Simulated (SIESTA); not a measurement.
# BiTe3 under changes of volume

One of the cells (33.453 Å³/atom); the others are scaled copies at fixed shape and fractional positions:

```
Bi Te
1.0
     2.15840    1.24615    8.29153
    -2.15840    1.24615    8.29153
     0.00000   -2.49230    8.29153
Bi Te
1 3
Direct
  0.60743 0.60743 0.60743
  0.19482 0.19482 0.19482
  0.02272 0.02272 0.02272
  0.77652 0.77652 0.77652
```

The cell comes from a database or a generator and needn't be the stable form of this composition.

```yaml
Program: SIESTA 5.4.2
Functional: LDA
Potentials_or_basis: PseudoDojo 0.4 standard (LDA files)
Basis: DZP (energy shift 0.003 Ry; two zetas on semicore shells)
Grid_cutoff: 500 Ry
Energy_shift: 0.003 Ry
k_mesh: 7 × 7 × 7
Occupations: fermi-dirac, width 0.05 eV
Spin: no spin polarisation
```

| volume (Å³/atom) | energy over the lowest point (meV/atom) | pressure (GPa) | largest force (eV/Å) |
| --- | --- | --- | --- |
| 31.445 | 0.00 | 0.5 | 0.054 |
| 32.114 | 0.31 | -0.6 | 0.078 |
| 32.783 | 5.27 | -1.7 | 0.101 |
| 33.453 | 14.38 | -2.6 | 0.123 |
| 34.122 | 27.15 | -3.4 | 0.140 |
| 34.791 | 43.19 | -4.2 | 0.159 |
| 35.460 | ? | ? | ? |

Task: What does the run at 35.460 Å³/atom give?

Result: Energy over the lowest point 62.13 meV/atom; pressure -4.8 GPa; largest force 0.176 eV/Å.

Worked out: A Birch-Murnaghan fit of order 3 (a polynomial in V^(-2/3)) to the other rows has its minimum at 31.73 Å³/atom with B0 = V·E''(V) = 56 GPa and B' = 4.6 at fixed shape and positions, which overstates the stiffness. It gives 62.13 meV/atom at 35.460 Å³/atom, against the run's 62.13, and -dE/dV = -4.9 GPa, against -4.8.

Energies are extrapolated to zero smearing.

Caveats: the basis of atomic orbitals isn't converged, which shifts pressures, moduli and gaps.

Run times: 7 timed runs behind this (LDA single point; inputs of 4 atoms) took 2.2 to 2.7 min of wall time each (median 2.4 min), on one thread of Intel Xeon 6975P-C (Granite Rapids). Launch command of the longest: `siesta < BiTe3.fdf > BiTe3.out 2>&1`. The hosts were shared with other jobs, which can slow a run.
